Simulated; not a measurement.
**Property card for MoPt2**

Computed with DFT PBEsol, scalar-relativistic, plane waves, PAW.

Cutoff 420 eV; k points 18×18×18 on the computed 3-atom cell (Γ-centred); Gaussian smearing, width 0.10 eV; no spin polarisation.

The structure is relaxed at this level of theory with its symmetry kept. Whether it is the stable form of this composition wasn't checked.

Space group Immm (No. 71). a = 2.745 Å, b = 3.933 Å, c = 8.263 Å, α = 90.00°, β = 90.00°, γ = 90.00°
| atom | site | symmetry | x | y | z |
| --- | --- | --- | --- | --- | --- |
| Mo | 2a | mmm | 0.0000 | 0.0000 | 0.0000 |
| Pt | 4i | mm2 | 0.0000 | 0.0000 | 0.6634 |

(1) Formation energy from the elements' standard states (uncorrected)?

(2) Density of states at the Fermi level?

(3) Löwdin character within 0.5 eV of the Fermi level?

(4) Bulk modulus?

(5) Its pressure derivative?

(6) Bader charges (e)?

Spin-orbit coupling is left out, which matters for the bands of heavy elements.

## Answers

(1) -0.398 eV/atom.

(2) 1.82 states/eV per cell.

(3) Mo 4d 52 %, Pt 5d 38 %.

(4) 305 GPa.

(5) 5.0.

(6) Mo (1 in the cell) 1.01, Pt (2 in the cell) -0.50.

Time and hardware: 9 of the runs behind this needed 0.53 s to 3.8 min of wall time each (median 2.8 min), on 1 to 4 threads of Arm Neoverse V2 or Intel Xeon 6975P-C (Granite Rapids), where recorded. Some hosts were shared, and the program was a development build.
